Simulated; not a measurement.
NbIr:

```xyz
2
Lattice="2.8503 0.0000 0.0000 0.0000 2.8503 0.0000 0.0000 0.0000 3.8610" Properties=species:S:1:pos:R:3 pbc="T T T"
Ir    0.0000    0.0000    0.0000
Nb    1.4252    1.4252    1.9305
```

- Program: an electronic-structure code
- Task: relaxation of cell and atoms
- Functional: RPBE
- Dispersion: D3(BJ)
- Potentials or basis: built-in PAW
- Cutoff: 420 eV (not typed: the program's choice for these potentials)
- k mesh: 9 × 9 × 7
- Occupations: fermi-dirac, width 0.05 eV
- Spin: no spin polarisation

At the start: volume 15.68 Å³/atom.

Q: How do energy, volume and symmetry change on relaxing?

A: It ends after 6 steps and the volume is 13.77 Å³/atom (-12.2 %); space group P4/mmm (No. 123, to 0.05 Å).

The path:
```
step  energy change (eV)  largest force (eV/Å)  volume (Å³)
   1              0.0000                0.0000        31.37
   2             -0.5047                0.0000        27.09
   3             -0.5189                0.0000        27.62
   4             -0.5195                0.0000        27.54
   5             -0.5195                0.0000        27.54
   6             -0.5173                0.0000        27.54
```

Final structure:
```cif
data_structure
_symmetry_space_group_name_H-M 'P 1'
_symmetry_Int_Tables_number 1
_cell_length_a 2.7099
_cell_length_b 2.7099
_cell_length_c 3.7498
_cell_angle_alpha 90.000
_cell_angle_beta 90.000
_cell_angle_gamma 90.000
_cell_volume 27.54
loop_
_atom_site_label
_atom_site_type_symbol
_atom_site_fract_x
_atom_site_fract_y
_atom_site_fract_z
_atom_site_occupancy
Ir1 Ir 0.00000 0.00000 0.00000 1
Nb1 Nb 0.50000 0.50000 0.50000 1
```

Caveat: the plane-wave basis is chosen anew once the cell has moved, so the energies of steps on either side of that aren't comparable; the volume moved by -12 % from the deposited cell, more than functionals usually miss; pairwise dispersion overbinds metals, which lowers pressure and volume; the PAW data sets come from PBE, with cores solved anew for the run's functional, which leaves a small shift of forces and pressure.

Time and hardware: the RPBE+D3(BJ) cell relaxation behind this (2 atoms in its input) took 6 s (wall time) on 2 threads of Arm Neoverse V2, with a peak memory of 0.33 GiB. Launch command: `dft run input.yaml --threads 2 --pin off --max-ram 5632MiB --backend cpu --events-out ev --progress --plain --runs-dir out`. The host was shared, and the program was a development build.
